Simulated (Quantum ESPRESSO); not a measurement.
CaMn2P2, 5 atoms in the cell. The typed cell holds 5 atoms: a = 3.795 Å, b = 3.795 Å, c = 6.782 Å, α = 90.00°, β = 90.00°, γ = 120.00°. The cell is a database's computed one. The cell isn't the ideal one: atoms moved at random, drawn with an rms of 0.05 Å.

```yaml
Program: Quantum ESPRESSO 7.5
Task: single point
Functional: PBE
Potentials_or_basis: SSSP 1.3 efficiency PBE
Cutoff: 884 eV
Density_cutoff: 10612 eV
k_mesh: 8 × 8 × 4
Occupations: fermi-dirac, width 0.05 eV
Spin: collinear spin, ferromagnetic start
Starting_moments: "[4.0, 4.0, 0.0, 0.0, 0.0] μB"
Mixing_beta: 0.3
Most_SCF_iterations: 120
SCF_threshold: 1e-09 Ry
```

Potentials or basis: SSSP 1.3 efficiency PBE.

Launch:

```bash
$ OMP_NUM_THREADS=1 mpirun -n 2 pw.x -nk 2 -in pw.in > pw.out
```

Hardware: 2 MPI ranks on Arm Neoverse V1 (shared host).

Question: Estimate the wall time of this run.

Answer: Run time: 18 min on 2 MPI ranks on Arm Neoverse V1 (shared host), peak memory 1.7 GiB a rank. Counts: scf iterations 23, k pools 2, bands 37, k points 132, g dense 209909.
